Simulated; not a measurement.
## InGa₃N₄: frozen normal mode

Theory: DFT PBEsol, scalar-relativistic, plane waves, PAW. Settings: plane waves to 420 eV, k-mesh 12×12×4 (Γ-centred), Gaussian smearing 0.05 eV. No spin polarisation. Energies are free energies at this smearing, counted from the undisturbed cell; pressure is positive in compression.

The starting cell (relaxed at this level; it needn't be the usual structure):

```
CELL_PARAMETERS angstrom
3.26399 0.00000 0.00000
-1.63199 2.82670 0.00000
0.00000 0.00000 10.71344
ATOMIC_POSITIONS crystal
In 0.00000 0.00000 0.99786
Ga 0.66667 0.33333 0.25936
Ga 0.66667 0.33333 0.73802
Ga 0.00000 0.00000 0.49855
N 0.66667 0.33333 0.07984
N 0.66667 0.33333 0.55610
N 0.00000 0.00000 0.31671
N 0.00000 0.00000 0.79536
```

A zone-centre mode of this cell is frozen in: each atom moves by x times its row below, so x is the largest displacement.
```
atom ux uy uz
 In1  0.000  0.000  -0.072
 Ga2  0.000  0.000   1.000
 Ga3  0.000  0.000  -0.990
 Ga4  0.000  0.000   0.134
  N5  0.000  0.000   0.539
  N6  0.000  0.000  -0.554
  N7  0.000  0.000   0.517
  N8  0.000  0.000  -0.629
```

```tsv
x (Å)	ΔE (meV/cell)
-0.1200	210.0
-0.0900	117.7
-0.0600	52.1
-0.0300	13.0
0.0000	0.0
0.0300	12.9
0.0600	51.4
0.0900	115.2
0.1050	156.6
0.1200	204.3
```

Problem. Predict the force along the mode (eV/Å) at each point.

Solution.
```
  x (Å) force along the mode (eV/Å)
-0.1200                         3.53
-0.0900                         2.63
-0.0600                         1.74
-0.0300                         0.87
 0.0000                         0.00
 0.0300                        -0.86
 0.0600                        -1.71
 0.0900                        -2.55
 0.1050                        -2.97
 0.1200                        -3.38
```

Time and hardware: 10 of the runs behind this (PBEsol single point; inputs of 8 atoms) needed 11 to 21 s of wall time each (median 12 s), on 2 threads of Arm Neoverse V1 or Arm Neoverse V2. Launch command: `dft run input.yaml --threads 2 --pin off --max-ram 5120MiB --backend cpu --events-out ev --progress --plain --runs-dir out`. The hosts were shared, and the program was a development build.
